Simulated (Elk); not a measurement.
## A series in volume per atom on Sb

All results are calculated (Elk 11.2.3 patched). All-electron APW+lo DFT of a crystal at fixed atoms; charges and moments inside the muffin-tin spheres and between them, moments signed along the start.

Cell of the first row (space group P2_1/m, No. 11):
```
Sb
1.0
      4.4353     0.0000     0.0000
      0.0000     4.3308     0.0000
     -1.2936     0.0000     6.2344
Sb
4
Direct
  0.66007 0.75000 0.31633
  0.06336 0.25000 0.23724
  0.93664 0.75000 0.76276
  0.33993 0.25000 0.68367
```

Settings of every row: method all-electron APW+lo; functional PBE; relativity scalar; k mesh 7x7x5; filling fermi-dirac; smearing width 0.0544 eV; radius times cutoff 8; density cutoff 16 1/bohr; wave l max 10; potential l max 7; inner l max 3; radial mesh scale 2; empty states per atom 8; radial step 4; loop limit 120; point nuclei yes; added local orbitals none.

Atom:
```
element  start moment (sign of the seed field)  sphere radius (Å)
     Sb                                      0             1.3441
     Sb                                      0             1.3441
     Sb                                      0             1.3441
     Sb                                      0             1.3441
```

Limits: no spin-orbit coupling on heavy atoms; the cell comes from a prototype or a list of computed structures and needn't be the stable phase.

```
row  volume per atom (Å³)  interstitial charge (electrons)
  1                29.938                           8.7319
  2                30.575                           8.7978
  3                31.212                           8.8595
  4                31.531                           8.8888
  5                31.849                           8.9172
  6                32.168                           8.9446
  7                32.486                           8.9712
  8                33.123                           9.0220
  9                 33.76                                ?
```

Question: what interstitial charge should row 9 give?

Worked fit of interstitial charge. Take t = volume per atom − 32, in Å³. The shown rows have t = -2.062, -1.425, -0.788, -0.469, -0.151, 0.168, 0.486, 1.123. Least squares give interstitial charge = 8.93042 + 0.086591 × t − 0.004652 × t² electrons; a straight line predicts inner rows, each left out in turn, worse (root mean square 0.0036 against 0.00023 electrons). The rows lie off it by -0.0002, 0.0002, 0.0002, 0.0000, 0.0000, -0.0002, -0.0002, 0.0002. The withheld row has t = 1.76, so the fit gives 8.93042 + 0.086591 × (1.76) − 0.004652 × (1.76)² = 9.0684 electrons.

The calculation gave 9.0696 electrons. The fit lies 0.0012 electrons (0.36 % of the column's range) below it; its largest miss of a shown row is 0.0002 electrons. This row lies beyond the range of the fit.

Cost: 9 timed runs behind this (inputs of 4 atoms) needed 2.6 to 6.8 min of wall time each (median 2.9 min), on one thread of various Arm Neoverse and Intel Xeon processors. Launch command: `OMP_NUM_THREADS=1 elk`. The hosts were shared, so the times are rough.
